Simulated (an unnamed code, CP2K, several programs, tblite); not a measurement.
Energy against volume for Rb₂TiCl₆ (started from an entry of an open crystallographic database), at fixed shape and fractional coordinates, computed by several methods (PBE and r2SCAN, where shown, with plane waves in the unnamed code); the cell shown is that of r2SCAN. With free coordinates or axes held, a curve is too stiff, and on another method's shape its minimum isn't the method's own volume. It is cubic, Fm-3m (No. 225); a = 10.008 Å in the conventional setting, 27.85 Å³ an atom. Around Rb lie 12 Cl at 3.54 Å; around Ti lie 6 Cl at 2.35 Å; around Cl lie 1 Ti at 2.35 Å and 4 Rb at 3.54 Å. No spin polarisation and no zero-point or thermal motion. Energies count from each curve's lowest point; fits are third-order Birch-Murnaghan.

```xyz
9
Lattice="0.0000 5.0042 5.0042 5.0042 0.0000 5.0042 5.0042 5.0042 0.0000" Properties=species:S:1:pos:R:3 pbc="T T T"
Rb    2.5021    2.5021    2.5021
Rb    7.5063    7.5063    7.5063
Ti    0.0000    0.0000    0.0000
Cl    2.3509    5.0042    5.0042
Cl    5.0042    2.3509    5.0042
Cl    7.6574    5.0042    5.0042
Cl    5.0042    7.6574    5.0042
Cl    5.0042    5.0042    2.3509
Cl    5.0042    5.0042    7.6574
```

**Question.** r2SCAN, on the shape of its own relaxed cell, gives
```tsv
V (Å³/atom)	E (meV/atom)
26.177	13.78
27.012	3.24
27.848	0.00
28.683	2.93
29.518	11.07
```
What equilibrium volume and bulk modulus follow?

**Answer.** V₀ = 27.85 Å³ an atom and B₀ = 39 GPa.

light PBE (260 eV, its own mesh), on the shape of the cell shown:
```tsv
V (Å³/atom)	E (meV/atom)
25.620	52.15
26.734	25.93
27.848	0.00
28.961	1.01
30.075	6.56
31.189	17.30
```
The points scatter about a smooth fit, as a low cutoff and a light mesh can make them, so no fit is quoted.

**Question.** PBE, on the shape of its own relaxed cell, gives

| V (Å³/atom) | E (meV/atom) |
| --- | --- |
| 28.150 | 12.34 |
| 29.049 | 2.93 |
| 29.947 | 0.00 |
| 30.846 | 2.55 |
| 31.744 | 9.75 |

What equilibrium volume and bulk modulus follow?

**Answer.** V₀ = 29.95 Å³ an atom and B₀ = 32 GPa.

**Question.** PBE/DZVP (CP2K), on the shape of the cell shown, gives

| V (Å³/atom) | E (meV/atom) |
| --- | --- |
| 24.506 | 83.27 |
| 26.177 | 24.16 |
| 27.848 | 0.00 |
| 29.518 | 0.90 |
| 31.189 | 19.76 |

What equilibrium volume and bulk modulus follow?

**Answer.** V₀ = 28.59 Å³ an atom and B₀ = 35 GPa.

GFN2-xTB (tblite), on the shape of the cell shown, as a cluster of 36 atoms at the zone centre:
```csv
V (Å³/atom),E (meV/atom)
24.506,0.00
26.177,44.28
27.848,94.99
29.518,149.69
31.189,206.67
```
The lowest point is an end point, so the minimum isn't bracketed.

Wall times, where recorded: PBE single point in the unnamed code (11 runs, 9 atoms), 0.85 to 3.6 s each on 2 threads; r2SCAN single point in the unnamed code (5 runs, 9 atoms), 8.2 to 9.2 s each on 2 threads. They ran on Arm Neoverse V1. The times give a sense of scale, and aren't a controlled comparison. The hosts were shared, so the times are rough. The unnamed code was a development build.
